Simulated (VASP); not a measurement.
# CuCl in VASP: how settings move the PBE single point

The PBE single point of CuCl, database structure, under +2.2 % equal strain in all directions is repeated with altered inputs. Which of them can be trusted?

Code: VASP 6.6.1. PAW datasets, plane waves. The values are computed, spin-unpolarised, and not measurements.

### 1 Starting point

The cell comes from an earlier relaxation with r2SCAN in another program.

Space group F-43m (No. 216), cubic; conventional cell a = 5.476 Å, 20.53 Å³ an atom. Cu has 4 Cl at 2.37 Å; Cl has 4 Cu at 2.37 Å.

Structure file:

```cif
data_structure
_symmetry_space_group_name_H-M 'P 1'
_symmetry_Int_Tables_number 1
_cell_length_a 3.8723
_cell_length_b 3.8723
_cell_length_c 3.8723
_cell_angle_alpha 60.004
_cell_angle_beta 60.004
_cell_angle_gamma 60.004
_cell_volume 41.06
loop_
_atom_site_label
_atom_site_type_symbol
_atom_site_fract_x
_atom_site_fract_y
_atom_site_fract_z
_atom_site_occupancy
Cu1 Cu 0.99149 0.99149 0.99149 1
Cl1 Cl 0.24151 0.24151 0.24151 1
```

### 2 The reference run

INCAR reads:

```
ENCUT = 520.000000
SIGMA = 0.020000
EDIFF = 1.00e-07
GGA = PE
PREC = Accurate
IBRION = -1
ISIF = 2
ISMEAR = -1
NBANDS = 16
NELM = 120
NSW = 0
LASPH = .TRUE.
LCHARG = .FALSE.
LWAVE = .FALSE.
LREAL = .FALSE.
```

KPOINTS reads:

```
KPOINTS created by Atomic Simulation Environment
0
Gamma
8 8 8
0 0 0
```

POSCAR reads:

```
Cu Cl
 1.0000000000000000
     1.9362730274051947    1.1179077535970008    3.1616189682000000
    -1.9362730274051947    1.1179077535970008    3.1616189682000000
     0.0000000000000000   -2.2358155071940016    3.1616189682000000
 Cu  Cl
   1   1
Cartesian
 -0.0000000000000001 -0.0000000000000001  9.4041231067958702
 -0.0000000000000000  0.0000000000000000  2.2907054565759313
```

A file KPOINTS_OPT adds named points for the levels; it doesn't enter the self-consistent loop.

Potentials: the recommended PBE PAW datasets, 18 valence electrons.

Command:

```sh
$ mpirun -np 1 vasp_std
```

### 3 Try 1

INCAR: that of step 2 with these lines changed.

```diff
@@ -15 +15,2 @@
 LREAL = .FALSE.
+ISYM = -1
```

KPOINTS reads:

```
KPOINTS created by Atomic Simulation Environment
0
Gamma
4 4 4
0 0 0
```

POSCAR is that of step 2.

### 4 Try 2

INCAR: that of step 2 with these lines changed.

```diff
@@ -9,3 +9,2 @@
 NBANDS = 16
-NELM = 120
 NSW = 0
@@ -14,2 +13,5 @@
 LWAVE = .FALSE.
-LREAL = .FALSE.
+AMIX = 0.2
+BMIX = 0.0001
+LREAL = .TRUE.
+NELM = 73
```

KPOINTS is that of step 2.

POSCAR is that of step 2.

### 5 Try 3

INCAR reads:

```
SIGMA = 0.020000
EDIFF = 1.00e-07
PREC = Accurate
IBRION = -1
ISIF = 2
ISMEAR = -1
NBANDS = 16
NSW = 0
LASPH = .TRUE.
LCHARG = .FALSE.
LWAVE = .FALSE.
LREAL = .FALSE.
GGA = 91
ISYM = 1
ENCUT = 200
NELM = 50
```

KPOINTS is that of step 2.

POSCAR is that of step 2.

**Question.** What will these runs give? Wanted: for each run, changed; ending; energy change; pressure; electronic steps; usable.

As calculated:

| run | changed | ending | energy change (meV/atom) | pressure (GPa) | gap on the mesh (eV; negative: overlap) | electronic steps | time | usable |
| --- | --- | --- | --- | --- | --- | --- | --- | --- |
| ref. | – | converged | 0 | -1.2 | 0.48 | 14 | 41 s | yes |
| 1 | ISYM = -1, mesh 4×4×4 | converged | 6.3 | -1.1 | 0.47 | 14 | 61 s | no |
| 2 | AMIX = 0.2, BMIX = 0.0001, LREAL = .TRUE., NELM = 73 | converged | -5.5 | -1.3 | 0.48 | 14 | 73 s | no |
| 3 | GGA = 91, ISYM = 1, ENCUT = 200, NELM = 50 | converged | – | -91.8 | 0.73 | 14 | 9.6 s | no |

What this shows: Of 3 altered inputs, 3 ended normally on a faulty or unsound input.

Run times: 4 timed runs behind this (inputs of 2 atoms) took 9.6 to 73 s of wall time each, on one MPI rank of Intel Xeon Platinum 8488C. Of these: PBE single point, 41 s. The hosts were shared with other jobs, which can slow a run.
